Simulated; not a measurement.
Crystal: Mg.

```
Mg
1.0
     3.20930    0.00000    0.00000
    -1.60465    2.77934    0.00000
     0.00000    0.00000    5.21030
Mg
2
Direct
  0.66667 0.33333 0.75000
  0.33333 0.66667 0.25000
```

Base run:

```yaml
Program: an electronic-structure code
Functional: LDA
Potentials_or_basis: all-electron LAPW, scalar-relativistic
Cutoff: 104 eV (chosen from the basis error)
Basis_error_allowed: 0.001 eV/atom
k_mesh: 10 × 10 × 5
Occupations: fermi-dirac, width 0.05 eV
Spin: no spin polarisation
```

Its results: pressure -2.4 GPa.

Problem. After a change of settings the same cell gave: pressure 0.7 GPa. Which change was it?
A. functional from LDA to PBEsol; occupations from fermi-dirac, width 0.05 eV to gaussian, width 0.1 eV
B. functional from LDA to RPBE
C. functional from LDA to PBE; occupations from fermi-dirac, width 0.05 eV to gaussian, width 0.022 eV
D. functional from LDA to r2SCAN; occupations from fermi-dirac, width 0.05 eV to tetrahedron

Solution. B.

RPBE binds less tightly than LDA, so the same cell stands under more pressure.

Run times: 10 timed runs behind this (inputs of 2 atoms) took 3.7 to 9.7 s of wall time each (median 4.7 s), on one thread of Intel Xeon at 2.5 GHz (Skylake/Cascade Lake). The hosts were shared, and the program was a development build.
